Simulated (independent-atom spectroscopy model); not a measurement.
# Photoelectron survey of KH₄O₂F

Material: KH₄O₂F, density 1.647 g/cm³ (from a DFT-relaxed cell). Simulated without chemical shifts from Dirac-Slater cross sections, dipole angular factors and TPP-2M paths; analyser transmission is flat. The TPP-2M gap parameter is set to 0, which shortens the paths if the solid is an insulator. At this photon energy non-dipole terms are ignored and TPP-2M is extrapolated. Listed are full shells bound by more than 14 eV, with kinetic energy above 150 eV and area above 1 % of the strongest (a doublet is listed only if both partners pass the cuts on binding and kinetic energy, and then whole if its stronger partner passes 1 %); Auger lines and the 2s levels of N, O and F are left out, and shallow levels are bands in real solids.

Conditions: photon energy 5414.7 eV, 90° between source and analyser.

```csv
binding energy (eV),assignment,relative intensity
34.8,K 3s,2.0
294.6,K 2p3/2,4.0
297.3,K 2p1/2,2.1
378.6,K 2s,15.3
532.0,O 1s,17.1
685.4,F 1s,13.5
3608.4,K 1s,100.0
```

Q: How do the shares of the listed intensity compare with the atomic fractions?

A: K: 80.1 % of the intensity, 12.5 % of the atoms; O: 11.1 % of the intensity, 25.0 % of the atoms; F: 8.8 % of the intensity, 12.5 % of the atoms. Subshell cross sections and mean free paths differ from peak to peak. No peak is listed for H (not excited, outside the range or under the cut).
